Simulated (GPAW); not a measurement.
# Cu3N (Pm-3m) in GPAW: reference runs, part 2 of 2

GPAW 26.7.0. The steps go on from the part before.

## (4) Equation of state, PBE

The input, run.py:

```python
from ase.eos import EquationOfState
from ase.io import Trajectory, read
from ase.units import GPa
from gpaw import GPAW, PW

atoms = read('POSCAR')

traj = Trajectory('eos.traj', 'w')
volumes, energies = [], []
for x in [0.94, 0.96, 0.98, 1.0, 1.02, 1.04, 1.06]:
    a = atoms.copy()
    a.set_cell(atoms.cell * x**(1 / 3), scale_atoms=True)
    calc = GPAW(mode=PW(800),
                xc='PBE',
                kpts={'size': (7, 7, 7), 'gamma': True},
                occupations={'name': 'fermi-dirac', 'width': 0.05},
                nbands=37,
                convergence={'density': 1e-05, 'energy': 1e-05},
                maxiter=150,
                txt=f'eos-{x:.2f}.txt')
    a.calc = calc
    energies.append(a.get_potential_energy(force_consistent=True))
    volumes.append(a.get_volume())
    p = -a.get_stress()[:3].mean() / GPa
    calc.write(f'eos-{x:.2f}.gpw')
    traj.write(a)
    print(f'{x:.2f} {volumes[-1]:10.4f} A^3 {energies[-1]:14.6f} eV {p:9.3f} GPa', flush=True)

v0, e0, B = EquationOfState(volumes, energies, eos='birchmurnaghan').fit()
print(f'V0 = {v0:.4f} A^3, E0 = {e0:.6f} eV, B0 = {B / GPa:.2f} GPa')
```

The input, POSCAR:

```
Cu3N
1.0
    3.8070000000      0.0000000000      0.0000000000
    0.0000000000      3.8070000000      0.0000000000
    0.0000000000      0.0000000000      3.8070000000
Cu N
3 1
Direct
    0.0000000000      0.0000000000      0.5000000000
    0.0000000000      0.5000000000      0.0000000000
    0.5000000000      0.0000000000      0.0000000000
    0.0000000000      0.0000000000      0.0000000000
```

Potentials or basis: GPAW PAW data sets (gpaw-data 1.2.1), pw.

Launch:

```
$ OMP_NUM_THREADS=1 python run.py
```

The log of the run:

```text
__  _  _
 | _ |_)|_||  |
 |__||  | ||/\| - 26.7.0

Input parameters:
  mode=PW(ecut=800.0),
  convergence={'density': 1e-05, 'energy': 1e-05},
  kpts=MonkhorstPack(size=(7, 7, 7), gamma=True),
  maxiter=150,
  nbands=37,
  occupations=Occupations(name='fermi-dirac', width=0.05),
  xc=XC(name='PBE')

Diagonalizing LCAO Hamiltonian
Converting LCAO to pw mode
   .--------.
  /|        |
 * |        |
 | |        |
 | |        |
 Cu.--------.
 |Cu       /
 N---Cu---*

Atoms  # Å, Bohr magnetons
|   | symbol |        x |        y |        z |    initial magnetic moments |
|---|--------|----------|----------|----------|-----------------------------|
| 0 |     Cu | 0.000000 | 0.000000 | 1.864642 | ( 0.0000,  0.0000,  0.0000) |
| 1 |     Cu | 0.000000 | 1.864642 | 0.000000 | ( 0.0000,  0.0000,  0.0000) |
| 2 |     Cu | 1.864642 | 0.000000 | 0.000000 | ( 0.0000,  0.0000,  0.0000) |
| 3 |      N | 0.000000 | 0.000000 | 0.000000 | ( 0.0000,  0.0000,  0.0000) |

Unit cell  # Å
| periodic |        x |        y |        z |  lengths |    angles |
|----------|----------|----------|----------|----------|-----------|
|      yes | 3.729284 | 0.000000 | 0.000000 | 3.729284 | 90.000000 |
|      yes | 0.000000 | 3.729284 | 0.000000 | 3.729284 | 90.000000 |
|      yes | 0.000000 | 0.000000 | 3.729284 | 3.729284 | 90.000000 |

Number of symmetries: 48
Symmetry operations  # r_c * U_cc + t_c -> r_c
|    | kind |            matrix            |
|----|------|------------------------------|
[... 176 lines left out ...]
- Maximum [total energy] change in last 3 cyles: 1e-05 eV / valence electron
- Maximum integral of absolute [eigenst]ate change: 4e-08 eV^2 / valence electron
maximum number of iterations: 150

SCF iterations
|iter     | |      energy | eigst |  dens |
|---------|-|-------------|-------|-------|
|iter:   1| |  -22.767481 | +0.43 |       |
|iter:   2| |  -21.017149 | -1.63 | -0.92 |
|iter:   3| |  -18.153778 | -1.18 | -1.03 |
|iter:   4| |  -18.105055 | -3.06 | -1.78 |
|iter:   5| |  -18.079616 | -3.52 | -1.90 |
|iter:   6| |  -18.074848 | -4.09 | -2.34 |
|iter:   7| |  -18.074834 | -5.75 | -3.28 |
|iter:   8| |  -18.074837c| -5.94 | -3.66 |
|iter:   9| |  -18.074837c| -8.10c| -4.46 |
|iter:  10| |  -18.074837c| -7.48c| -4.78 |
|iter:  11| |  -18.074837c| -8.56c| -5.83c|

Converged in 11 steps
Energy contributions relative to reference atoms: (reference = -136546.077028)

Energy contributions:
  Kinetic:          -9.726933
  Coulomb:           4.280596
  Zero:              0.351622
  External:          0.000000
  Xc:              -12.980112
  Entropy:          -0.000021
  Spinorbit:         0.000000
  ----------------------------
  Free energy:     -18.074848
  Extrapolated:    -18.074837

dipole moment: (-25.434184, -25.434184, -25.434184)  # |e|*Ang

Fermi level: 6.440
Eigenvalues  # (at kpt = [0.000, 0.000, 0.000])
| band index |      eig [eV] | occ [0-2] |
|------------|---------------|-----------|
|          0 |       -11.187 |     2.000 |
|        ... |               |           |
|         11 |         3.475 |     2.000 |
|         12 |         3.690 |     2.000 |
|         13 |         3.690 |     2.000 |
|         14 |         3.690 |     2.000 |
|         15 |         4.263 |     2.000 |
|         16 |         4.263 |     2.000 |
[... 8 lines left out ...]
|         25 |        18.969 |     0.000 |
|         26 |        18.969 |     0.000 |
|        ... |               |           |
|         36 |        26.471 |     0.000 |

Gap: 0.887 eV
Transition (v -> c):
  (s=0, k=19, n=18, [0.43, 0.43, 0.43]) -> (s=0, k=16, n=19, [0.43, 0.43, 0.00])
Direct/indirect transitions are different
Direct gap: 1.262 eV
Transition at: (s=0, k=18, n=18, [0.43, 0.43, 0.29])

Stress tensor  # eV/Ang^3
|         x |         y |         z |
|-----------|-----------|-----------|
| -0.079778 |  0.000000 |  0.000000 |
|  0.000000 | -0.079778 |  0.000000 |
|  0.000000 |  0.000000 | -0.079778 |

# Writing to eos-0.94.gpw (mode='')
```

stdout:

```text
0.94    51.8653 A^3     -18.074848 eV    12.782 GPa
0.96    52.9688 A^3     -18.157003 eV     9.278 GPa
0.98    54.0723 A^3     -18.216071 eV     6.143 GPa
1.00    55.1758 A^3     -18.254317 eV     3.337 GPa
1.02    56.2793 A^3     -18.274454 eV     0.830 GPa
1.04    57.3828 A^3     -18.278041 eV    -1.417 GPa
1.06    58.4863 A^3     -18.267081 eV    -3.422 GPa
V0 = 57.0891 A^3, E0 = -18.278571 eV, B0 = 112.90 GPa
```

Hardware: 1 thread of Arm Neoverse V1, shared host.

What came out:

```yaml
Equilibrium_volume: 14.27 Å³/atom
Bulk_modulus: 113 GPa
Pressure_derivative_of_the_bulk_modulus: 4.9
```

Energy against volume, from the lowest point:
```
volume (Å³/atom)  energy (meV/atom)
          12.966              50.80
          13.242              30.26
          13.518              15.49
          13.794               5.93
          14.070               0.90
          14.346               0.00
          14.622               2.74
```

Caveat: with these Cu and Au data sets, volumes or pressures lay over 1.5 % or 2 GPa off other programs in two to four cells of ten; the run has no spin polarisation.

## (5) The runs side by side

```tsv
task	cell	gap on the mesh (eV)	pressure (GPa)
single point	as given	0.98	3.3
single point	atoms moved at random, drawn with an rms of 0.05 Å	0.97	3.6
equation of state	as given	-	-
```

Alike in all rows: level PBE; potentials or basis GPAW PAW data sets (gpaw-data 1.2.1), pw; no spin polarisation; k mesh 7 × 7 × 7; cutoff (eV) 800; smearing fermi-dirac 0.05 eV.

Caveats: with these Cu and Au data sets, volumes or pressures lay over 1.5 % or 2 GPa off other programs in two to four cells of ten; an odd mesh through Γ misses points on the zone boundary, where band edges often lie (some runs); the run has no spin polarisation (some runs).

Total energies depend on the potentials used, so only differences within one code and one set of settings carry meaning.
